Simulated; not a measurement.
Wires are cut from relaxed bulk AlAs (P6_3mc, not its usual structure, 22.83 Å³/atom, gap on the mesh 1.66 eV); atoms and period are relaxed, and energies count from that bulk.

Method: DFT PBEsol, scalar-relativistic, plane waves, PAW.

Cutoff 420 eV, Gaussian smearing of 0.05 eV, energies at zero smearing, symmetry of each start kept, collinear spin where a moment is listed.

| start | atoms | k mesh | excess energy (eV per host atom) | line energy (eV/Å) | period (Å) | gap on the mesh (eV) | size of the moment (μB per cell) | highest filled level or Fermi level under vacuum (eV) |
| --- | --- | --- | --- | --- | --- | --- | --- | --- |
| [001] wire, 8 host atoms a period* | 8 | 1×1×5 | 0.917 | 1.553 | 4.724 | 0 | 0.38 | - |
| [001] wire, 14 host atoms a period | 14 | 1×1×5 | 0.605 | 1.342 | 6.312 | 0.43 | 0.00 | 5.04 |

A dash: not computed, or not clear enough to read.

* ends far from its start.

The gap is read on a mesh, which can miss the band edges, so it can be too wide.

Each run keeps its start's symmetry and one magnetic start, so lower states can exist.

Cost: 2 runs of about 28 core-minutes in all, on Intel Xeon 6975P-C (Granite Rapids) (shared hosts).